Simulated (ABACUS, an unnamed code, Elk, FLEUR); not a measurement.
Fitting the PBE energy curve of LiF

```
F Li
1.0
     0.00000    2.01400    2.01400
     2.01400    0.00000    2.01400
     2.01400    2.01400    0.00000
F Li
1 1
Direct
  0.50000 0.50000 0.50000
  0.00000 0.00000 0.00000
```

The cell was scaled at fixed shape and fractions and run with the unnamed code, unnamed-code PAW (earlier soft set), cutoff 420 eV; PBE, k mesh 11 × 11 × 11 on the cell of 2 atoms, fermi-dirac occupations of 0.05 eV, no spin polarisation, no spin-orbit coupling. Energies are those that the program minimises, any entropy of the smearing included.

| V (Å³/atom) | energy over the lowest row (meV/atom) |
| --- | --- |
| 7.6790 | 15.358 |
| 7.8424 | ? |
| 8.0058 | 4.284 |
| 8.1692 | 1.357 |
| 8.3326 | 0.000 |
| 8.4959 | 0.000 |
| 8.6593 | 1.285 |

Question: Fit the third-order Birch-Murnaghan form, give V0, B0 and B′, and predict the energy left open.

Answer: With y = (V0/V)^(2/3), E = E0 + (9 V0 B0/16) [(y - 1)³ B′ + (y - 1)² (6 - 4y)]. Least squares through the rows shown give V0 = 8.4117 Å³/atom, E0 = -0.169 meV, B0 = 67.04 GPa (1 eV/Å³ = 160.218 GPa) and B′ = 3.98, with a largest miss of 0.011 meV. At V = 7.8424 the form with these constants gives 8.884 meV; the run gave 8.882 meV an atom. Other set-ups at this level, from all their volumes (Å³/atom, GPa): ABACUS, PseudoDojo NC SR 0.4.1 PBE standard, plane waves: V0 8.374, B0 67.46; the unnamed code, PseudoDojo standard: V0 8.375, B0 67.51; Elk, all-electron APW+lo, large basis: V0 8.405, B0 66.77; FLEUR, all-electron, FLAPW: V0 8.378, B0 66.55. Measured volume: 8.158 Å³/atom at 298.15 K (a printed reference work), so the fit lies +3.1 % from it. The runs are for a static lattice.

Wall times with 2 atoms in the input, where recorded: PBE equation of state in the unnamed code (2 runs), 4.8 to 8 s each on 1 to 2 threads. Each time covers all that its run computed. The hosts were shared, and the unnamed code was a development build.
